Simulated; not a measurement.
# GdSe: two electronic states of one cell, part 2 of 2

Aim: solve GdSe (a database structure at a slightly changed volume) from each of its saved states, at one geometry and mesh, and see which is lowest and how they differ.

DFT, PBE, plane waves, PAW. The steps go on from the part before.

## 4. Run from state B

Input file input.yaml:

```yaml
crystal:
  lattice:
    - [2.89130887, 5.78261774, 2.89130887]
    - [2.89130887, 0.0, 2.89130887]
    - [-2.89130887, 0.0, 2.89130887]
  atoms:
    - { symbol: Gd, position: [0.0, 0.0, 0.0], spin: 7.0 }
    - { symbol: Gd, position: [0.5, 0.0, 0.5], spin: 7.0 }
    - { symbol: Se, position: [0.0, 0.5, 0.5] }
    - { symbol: Se, position: [0.5, 0.5, 0.0] }
  symmetry: { detect: false, time_reversal: true }
kpoints:
  mp_grid: { grid: [6, 6, 6], shift: [0, 0, 0] }
magnetization:
  spin_polarized: true
scf:
  occupations: { method: fermi_dirac, width: 0.0153 }
  lower_state_search: "off"
  max_iter: 200
hamiltonian:
  pseudopotentials: { kind: paw }
  xc: pbe
basis:
  ecutwfc: 420
  fft_grid_basis: typed
output:
  forces: true
  stress: true
  eigenvalues: true
  bader: true
  populations: true
  elf: true
  write_potential: true
  volumetric_format: npy
  dos:
    e_range: [-12, 8]
    de: 0.05
    projected: { site_lists: { Gd: [Gd], Se: [Se] } }
checkpoint:
  read: saved_state
```

On the command line:

```sh
$ dft run input.yaml --threads 1 --pin off --max-ram 2560MiB --backend cpu --events-out ev --progress --plain --runs-dir out
```

The program printed:

```text
Warning: checkpoint.read: basis.xc_grid differs: saved 1, current 2 (points along each axis for each point of the dense box; where the key is left out runs that use forces, runs that use the stress, dielectric runs by a finite field, finite-displacement phonons, runs of phonons.displacement_patterns under a GGA or a meta-GGA, phonons by method: dfpt, dielectric runs by the response, runs on support functions, runs on PAW files under a meta-GGA or a hybrid on one, runs at kind: all_electron or under a hybrid on a GGA, runs under a text's formulas of a gradient, and runs on PAW files that evaluate rPW86 or Becke's exchange or LYP's correlation can take a finer level, which can go by the root key accuracy; a number is taken as typed: the saved number, typed, holds this deck to the state's level, where the deck is accepted there); the SCF iterates at this deck's level from the saved density; a trajectory continued from that state goes on on another energy surface; basis.xc_grid: 1, typed and accepted, keeps it on the saved one
Warning: RAYON_NUM_THREADS=1 ignored (pool sized by the plan → 1); use --threads N
Gd: projections on atomic orbitals take those of the free atom [Kr 4d10] 4f7 5s2 5p6 5d1 6s2, of charge +0.00 (hamiltonian.pseudopotentials.projection_atoms); the dataset's partial waves leave at most 2.5e-4 of an orbital's norm unspanned inside its sphere
Engine: dft, x86_64-unknown-linux-gnu
Pseudopotentials: kind: paw
Pseudopotential: Gd, paw, valence charge 18, recommended cutoff 420 eV (normal), Gd.paw
Pseudopotential: Se, paw, valence charge 16, recommended cutoff 420 eV (normal), Se.paw
Functional definition: PBE
  parameter kappa = 0.804
  parameter beta = 0.06672455060314922
  exchange = pbe_x(kappa = kappa, mu = beta*pi^2/3)
  correlation = pbe_c(beta = beta)
Crystal: 4 atoms, lattice volume = 96.682 Å³
Basis set: ecut = 420 eV, 1891 PW (Γ), exchange–correlation on 96×60×60 points (8 copies of the dense FFT grid, shifted against one another)
Bands: 50, of which v1, the nominal top of the filled ones, is band 34 counted from 1 (33 counted from 0)
Symmetry: 1 space group operations
k-points: 112 of 216 (time reversal used)
Non-local potential: Gd, projectors of the file, l = 0: 3, l = 1: 2, l = 2: 2, l = 3: 3
Non-local potential: Se, projectors of the file, l = 0: 2, l = 1: 2, l = 2: 3, l = 3: 1
PAW form: soft (Blöchl's): semilocal exchange-correlation on the pseudo side does not see the compensation charge
PAW one-centre angular grid: Gd, 590 points (default); XC on 64 Gauss nodes
PAW one-centre angular grid: Se, 590 points (default); XC on 64 Gauss nodes
Initial density: read from a saved state, or passed on in memory by an earlier SCF of this step, an earlier step, the calling program or the single point that the run made first
Starting moments: Σ|m| = 14 μB on 2 of 4 sites; this step starts from the density that it was given
Initial wavefunctions: pseudopotential atomic-orbital guess
Functional: x = pbe(κ = 0.804, μ = 0.2195149727645171), c = pbe(β = 0.06672455060314922)
iter 1 solved again at ethr=1.54e-5 eV; its pass at ethr=3.10e-3 eV (dr2=1.05e-2 eV) is discarded
SCF iter   1: F=—  HF=-29609.956580 eV  |F-HF|=—  |Δ(HF+E_count)|=         —  Δρ=4.05e-3 (↑2.39e-3 ↓4.05e-3)  dr2=1.06e-2  dr2_m=5.03e-3  M=13.624 μB ∫|m|=13.796 μB  β_m=1.00  ethr=1.54e-5  ⟨swp⟩=2.6  Hψ=61700  notcnv=0
preconditioner: auto → Kerker (q_TF=auto, 2.573 Å⁻¹)  [metal: Δε(μ)=0.021 eV  Ē_g=11.875 eV  σ=0.015 eV  W_gap=0.33  n_scr=28 (ndim 8)  ℏωp=25.1 eV  f_vac=0.000  D(μ)=4.78/eV (n_scr^D=36)]
spin=Collinear: Kerker preconditioning applied to the charge; magnetization (m = ρ↑ − ρ↓) channel mixes plain (no charge-response kernel on spin).
SCF iter   2: F=—  HF=-29610.005312 eV  |F-HF|=—  |Δ(HF+E_count)|=   4.87e-2  Δρ=1.46e-3 (↑1.46e-3 ↓1.42e-3)  dr2=1.05e-3  dr2_m=5.26e-4  M=13.604 μB ∫|m|=13.773 μB  β_m=0.30  ethr=1.54e-5  ⟨swp⟩=3.0  Hψ=22247  notcnv=0  defer=2
SCF iter   3: F=—  HF=-29610.008254 eV  |F-HF|=—  |Δ(HF+E_count)|=   2.94e-3  Δρ=1.11e-3 (↑1.11e-3 ↓9.05e-4)  dr2=1.53e-3  dr2_m=4.85e-5  M=13.627 μB ∫|m|=13.791 μB  β_m=1.00  ethr=1.54e-6  ⟨swp⟩=2.0  Hψ=15537  notcnv=0  defer=4
SCF iter   4: F=—  HF=-29610.010537 eV  |F-HF|=—  |Δ(HF+E_count)|=   2.28e-3  Δρ=1.09e-3 (↑3.96e-4 ↓1.09e-3)  dr2=9.10e-4  dr2_m=2.49e-4  M=13.603 μB ∫|m|=13.772 μB  β_m=0.30  ethr=1.54e-6  ⟨swp⟩=2.2  Hψ=20105  notcnv=0  defer=6
SCF iter   5: F=—  HF=-29610.010836 eV  |F-HF|=—  |Δ(HF+E_count)|=   3.00e-4  Δρ=4.42e-4 (↑3.25e-4 ↓4.42e-4)  dr2=2.05e-4  dr2_m=7.30e-5  M=13.629 μB ∫|m|=13.792 μB  β_m=1.00  ethr=1.34e-6  ⟨swp⟩=2.1  Hψ=16350  notcnv=0  defer=6
SCF iter   6: F=—  HF=-29610.010957 eV  |F-HF|=—  |Δ(HF+E_count)|=   1.21e-4  Δρ=2.82e-4 (↑1.47e-4 ↓2.82e-4)  dr2=2.00e-5  dr2_m=3.96e-5  M=13.620 μB ∫|m|=13.785 μB  β_m=0.30  ethr=3.02e-7  ⟨swp⟩=2.0  Hψ=17828  notcnv=0  defer=6
SCF iter   7: F=—  HF=-29610.011021 eV  |F-HF|=—  |Δ(HF+E_count)|=   6.42e-5  Δρ=1.67e-4 (↑9.91e-5 ↓1.67e-4)  dr2=8.39e-6  dr2_m=1.45e-5  M=13.620 μB ∫|m|=13.785 μB  β_m=0.30  ethr=2.94e-8  ⟨swp⟩=1.1  Hψ=11201  notcnv=0  defer=6
SCF iter   8: F=—  HF=-29610.011030 eV  |F-HF|=—  |Δ(HF+E_count)|=   8.68e-6  Δρ=6.89e-5 (↑6.89e-5 ↓5.67e-5)  dr2=2.23e-6  dr2_m=2.93e-6  M=13.622 μB ∫|m|=13.787 μB  β_m=0.30  ethr=1.23e-8  ⟨swp⟩=2.0  Hψ=16108  notcnv=0  defer=6
SCF iter   9: F=—  HF=-29610.011035 eV  |F-HF|=—  |Δ(HF+E_count)|=   5.29e-6  Δρ=5.41e-5 (↑5.41e-5 ↓3.57e-5)  dr2=2.26e-6  dr2_m=1.12e-6  M=13.623 μB ∫|m|=13.787 μB  β_m=0.30  ethr=3.28e-9  ⟨swp⟩=1.5  Hψ=14028  notcnv=0  defer=6
Mixer restart at iter 9: flushing history
spin-set hold released at iteration 9 (site moments contracting): the magnetisation degrees of freedom join the quasi-Newton model from the next iteration; the mixer history was flushed
SCF iter  10: F=—  HF=-29610.011038 eV  |F-HF|=—  |Δ(HF+E_count)|=   2.62e-6  Δρ=3.74e-5 (↑3.74e-5 ↓2.64e-5)  dr2=3.62e-7  dr2_m=7.89e-7  M=13.622 μB ∫|m|=13.787 μB  β_m=0.57  ethr=3.28e-9  ⟨swp⟩=1.6  Hψ=12459  notcnv=0  defer=6
SCF iter  11: F=—  HF=-29610.011042 eV  |F-HF|=—  |Δ(HF+E_count)|=   4.45e-6  Δρ=1.04e-4 (↑2.62e-5 ↓1.04e-4)  dr2=1.44e-5  dr2_m=1.70e-6  M=13.624 μB ∫|m|=13.788 μB  β_m=0.57  ethr=5.32e-10  ⟨swp⟩=2.2  Hψ=16812  notcnv=0  defer=6
SCF iter  12: F=—  HF=-29610.011041 eV  |F-HF|=—  |Δ(HF+E_count)|=   1.55e-6  Δρ=3.86e-5 (↑5.81e-6 ↓3.86e-5)  dr2=2.18e-6  dr2_m=2.65e-7  M=13.623 μB ∫|m|=13.787 μB  β_m=0.40  ethr=5.32e-10  ⟨swp⟩=2.4  Hψ=17137  notcnv=0  defer=6
iter 13 met the thresholds in force, and the SCF goes on: an eigenvalue changes by 1.02 meV, over its tolerance of 0.50 meV (output.eigenvalues, Limitations)
SCF iter  13: F=-29610.011040 eV  HF=-29610.011041 eV  |F-HF|=3.74e-8  |Δ(HF+E_count)|=   1.74e-7  Δρ=4.76e-6 (↑2.60e-6 ↓4.76e-6)  dr2=4.30e-8  dr2_m=4.05e-9  M=13.622 μB ∫|m|=13.787 μB  β_m=0.55  ethr=1.47e-10  ⟨swp⟩=7.1  Hψ=67778  notcnv=0
SCF iter  14: F=-29610.011041 eV  HF=-29610.011041 eV  |F-HF|=1.32e-9  |Δ(HF+E_count)|=   1.66e-9  Δρ=3.40e-6 (↑1.76e-6 ↓3.40e-6)  dr2=4.59e-9  dr2_m=5.03e-9  M=13.622 μB ∫|m|=13.787 μB  ethr=6.33e-11  ⟨swp⟩=5.9  Hψ=63562  notcnv=0
SCF 1 converged in 14 iterations: F = -29610.011041 eV  dr2 = 4.59e-9
SCF converged after 14 iterations
an eigenvalue changed by more than its tolerance at an iteration that met the thresholds in force, so the SCF went on 1 time: the last check found none over its tolerance
Magnetization: 13.6223 μB (40.8111 up, 27.1889 down)
Absolute magnetization: 13.7831 μB (∫|ρ↑−ρ↓|, with the PAW one-centre terms)
Spin contamination: 0.1529 ħ² per cell (⟨S²⟩ above its minimum at these occupations)
Per-site moments (μB) at R_I (Å): [(6.7773232889368, 1.192664908875), (6.777312969535599, 1.192664908875), (-0.02996146376553908, 1.192664908875), (-0.029961526030982524, 1.192664908875)]
Free energy (F): -29610.011041 eV
Harris-Foulkes:  -29610.011041 eV  (|F-HF|=1.32e-9)
Internal energy: -29610.007366 eV  (E = F + TS)
E sigma→0 (E₀):  -29610.009203 eV
Entropy (-TS):   -0.003675 eV (-0.919 meV/atom)
Fermi energy:    14.202842 eV
--- Per-component energies (eV) ---
  E_band       = -625.314764
  E_kinetic    = 1044.611880
  E_local      = -8342.225609  (includes V_loc(G=0)·N_el)
  E_nonlocal   = -600.465950
  E_hartree    = 3877.485193
  E_xc         = -676.739989
  E_vxc        = -705.068546  (∫ρ·V_xc dr)
  E_paw        = -16727.748292  (= ΣΔE_a)
  E_vpaw       = 222.865953  (= ΣTr[D̂ρ^β])
  E_aug_tail   = -0.001206  (compensation charges beyond the density's cutoff)
  E_ewald      = -8184.923391
  E_smearing   = -0.003675  (= −TS)
  E_closure    = 0.000000  (closes the sum)
  Σ components = -29610.011041   (vs F -29610.011041, Δ=0.00e0)
--- Forces (eV/Å), atoms counted from 1 ---
  atom   1  Gd    -0.00000001    -0.00000000    -0.00000001
  atom   2  Gd     0.00000000     0.00000000     0.00000001
  atom   3  Se    -0.00000000     0.00000000    -0.00000001
  atom   4  Se    -0.00000000     0.00000000     0.00000000
  max |Σ_I F_I| component: 1.18e-8 eV/Å
--- Stress (GPa, compression-positive) ---
        2.643953      -0.000033       0.000011
       -0.000034       3.039171      -0.000029
        0.000011      -0.000028       2.643948
  P = ⅓ Tr σ = 2.7757 GPa (27.757 kbar)
--- Band table (eV; the first three rows and the last of 224) ---
  k-point 0 ↑: bands = ["-34.5540", "-34.5527", "-34.5519", "-34.5517", "-34.5414", "-34.5414", "-34.5411", "-34.5411", "-34.5410", "-34.5409", "-31.2349", "-31.2148", "-8.9302", "-8.7917", "-8.7917", "-8.6939", "-8.6939", "-8.6859", "-0.6651", "-0.1281", "9.2850", "9.2994", "9.2994", "9.3063", "9.3231", "9.3231", "9.5741", "9.5941", "9.6053", "9.6053", "9.6102", "9.6294", "9.6294", "9.6323", "9.6620", "11.0464", "11.0464", "11.8527", "11.8527", "11.8550", "12.1732", "14.1225", "14.1391", "14.1391", "14.9647", "14.9675", "15.0436", "16.1499", "16.9224", "17.8036"]
  k-point 1 ↑: bands = ["-34.5538", "-34.5527", "-34.5519", "-34.5518", "-34.5414", "-34.5413", "-34.5411", "-34.5411", "-34.5409", "-34.5408", "-31.2325", "-31.2151", "-8.9109", "-8.8339", "-8.7783", "-8.7514", "-8.6992", "-8.6935", "-0.4906", "-0.0163", "9.1913", "9.2030", "9.3036", "9.3142", "9.3165", "9.3309", "9.5745", "9.6003", "9.6074", "9.6078", "9.6141", "9.6238", "9.6246", "9.6269", "9.6632", "10.1540", "10.6570", "10.8044", "11.1594", "11.4704", "13.1258", "14.3380", "14.3988", "14.7054", "15.1589", "16.1742", "16.4221", "17.0198", "17.5071", "17.5354"]
  k-point 2 ↑: bands = ["-34.5534", "-34.5528", "-34.5519", "-34.5519", "-34.5413", "-34.5413", "-34.5412", "-34.5411", "-34.5408", "-34.5408", "-31.2266", "-31.2166", "-8.9123", "-8.8669", "-8.8602", "-8.7467", "-8.7378", "-8.6975", "-0.0971", "0.1902", "8.5766", "8.6838", "9.3223", "9.3413", "9.3554", "9.3633", "9.5778", "9.5814", "9.6051", "9.6111", "9.6135", "9.6161", "9.6189", "9.6387", "9.6458", "9.7588", "9.8944", "10.0624", "10.2818", "10.7425", "14.7808", "14.9077", "15.0125", "15.6397", "16.0205", "16.7265", "16.7942", "17.1205", "18.4027", "18.5159"]
  k-point 111 ↓: bands = ["-34.5582", "-34.5582", "-34.5572", "-34.5572", "-34.5472", "-34.5472", "-34.5468", "-34.5468", "-34.5459", "-34.5459", "-28.2192", "-28.2192", "-6.8487", "-6.8487", "-6.6497", "-6.6497", "-6.6481", "-6.6481", "-0.1358", "-0.1358", "9.5274", "9.5274", "10.6827", "10.6827", "10.6894", "10.6894", "12.5331", "12.5331", "14.5696", "14.5696", "14.6112", "14.6112", "14.6337", "14.6337", "14.6397", "14.6397", "14.6600", "14.6601", "14.9253", "14.9253", "14.9255", "14.9255", "16.9497", "16.9497", "17.4045", "17.4045", "18.8224", "18.8224", "18.8321", "18.8321"]
--- Löwdin populations: 4 sites ---
  site symbol       q [e]    m [muB]
     0     Gd     17.7614     6.8543
     1     Gd     17.7614     6.8542
     2     Se     16.1745    -0.0299
     3     Se     16.1745    -0.0299
  spilling = 0.001885 (of n_electrons = 68.000000)
--- Bader charges: 4 sites ---
  site symbol  charge [e]  shift [e]    m [muB]
     0     Gd      1.4688     0.0000     6.8288
     1     Gd      1.4688     0.0000     6.8288
     2     Se     -1.4688     0.0000    -0.0177
     3     Se     -1.4688     0.0000    -0.0177
  estimated error of the sums over rays = 5.6e-4 e
```

It took 3 min on 1 thread of Intel Xeon Platinum 8375C at 2.90GHz (Ice Lake), shared host; peak memory 0.92 GiB.

## 5. State B: levels and charges

Counts of states in windows (eV from the Fermi level; tetrahedra), total and projected:

```
from    to  total     up   down  Gd d   Gd f  Se p
-7.0  -6.0   0.36   0.26   0.09  0.08   0.01  0.21
-6.0  -5.0   3.23   1.71   1.52  0.50   0.27  2.01
-5.0  -4.0  19.14  16.05   3.11  1.34  13.25  4.36
-4.0  -3.0   3.16   1.88   1.28  0.51   0.51  2.07
-3.0  -2.0   0.09   0.09   0.00  0.01   0.01  0.07
-2.0  -1.0   0.20   0.13   0.08  0.18   0.01  0.01
-1.0   0.0   1.71   0.56   1.15  1.04   0.48  0.10
 0.0   1.0  14.41   1.15  13.25  1.41  12.55  0.16
 1.0   2.0   3.49   1.72   1.78  2.25   0.59  0.21
```

The bands computed are complete only to about 2.4 eV above the Fermi level.

Gathered by element (positive charge: electrons given up): Löwdin charges also hold the electrons that the projection spills.

```
element  atoms  Bader charge (e)  Bader volume (Å³)  Löwdin charge (e)  Bader moment, size (μB)
     Gd      2             +1.47               18.5              +0.24                     6.83
     Se      2             -1.47               29.8              -0.17                     0.02
```

Löwdin charges rest on a small set of atomic orbitals that misses 0.2 % of the electrons, so they need not add up to the cell's charge and can differ from Bader's even in sign.

The main site moments: Gd1 up, Gd2 up.

## 6. The states side by side

This closing draws on all 2 parts.

```
state  free energy (meV/atom)  largest site moment (μB)  size of the net moment (μB/cell)  gap (eV)  pressure (GPa)  largest force (eV/Å)  SCF cycles
    A                     0.0                      6.81                              0.00     metal             2.7                  0.00          10
    B                     8.3                      6.78                             13.62     metal             2.8                  0.00          14
```

**Reading.** State A wins by 8.3 meV per atom over B. Every run converged, so convergence alone does not show that a state is the lowest.

Keep in mind: an open f shell without a U or exact exchange, whose levels then sit too near the Fermi level; the k mesh is coarse for a cell without a gap.
